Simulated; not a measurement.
The system is SnS2 (Berndtite-2T).

```
CELL_PARAMETERS angstrom
3.63900 0.00000 0.00000
-1.81950 3.15147 0.00000
0.00000 0.00000 5.86800
ATOMIC_POSITIONS crystal
Sn 0.00000 0.00000 0.00000
S 0.66667 0.33333 0.75000
S 0.33333 0.66667 0.25000
```

Base run:

```yaml
Program: an electronic-structure code
Functional: r2SCAN
Potentials_or_basis: built-in PAW
Cutoff: "500 eV (not typed: the program's choice for these potentials)"
k_mesh: 8 × 8 × 5
Occupations: fermi-dirac, width 0.05 eV
Spin: no spin polarisation
```

Its results: band gap on the k mesh 1.78 eV, indirect (least direct gap 2.28 eV); pressure 2.1 GPa; largest force 0.019 eV/Å.

Question: The run is repeated on the same cell with these changes: functional from r2SCAN to PBE; cutoff from 500 eV (not typed: the program's choice for these potentials) to 420 eV (not typed: the program's choice for these potentials); k mesh from 8 × 8 × 5 to 4 × 4 × 2. What comes out?

Answer: Band gap on the k mesh 1.50 eV, indirect (least direct gap 1.97 eV); pressure 4.6 GPa; largest force 0.220 eV/Å.

Several settings changed at once, so the effect can't be laid on one alone.

Caveats: some runs use coarse meshes; spin-orbit coupling is left out, which moves the levels of the heavy elements; the PAW data sets come from PBE, with cores solved anew for the run's functional, which leaves a small shift of forces and pressure (some runs); this functional lacks dispersion, which binds the layers, so the pressure and a relaxed spacing across them are unreliable (some runs).

A k mesh can miss the band edges.

Wall time of the runs with 3 atoms in the input: PBE single point, 0.67 s on 2 threads of Arm Neoverse V1; r2SCAN band structure, 5.4 s on 2 threads of Intel Xeon 6975P-C (Granite Rapids). Launch command: `dft run input.yaml --threads 2 --pin off --max-ram 5120MiB --backend cpu --events-out ev --progress --plain --runs-dir out`. Each time covers all that its run computed. The hosts were shared with other jobs. The program was a development build.
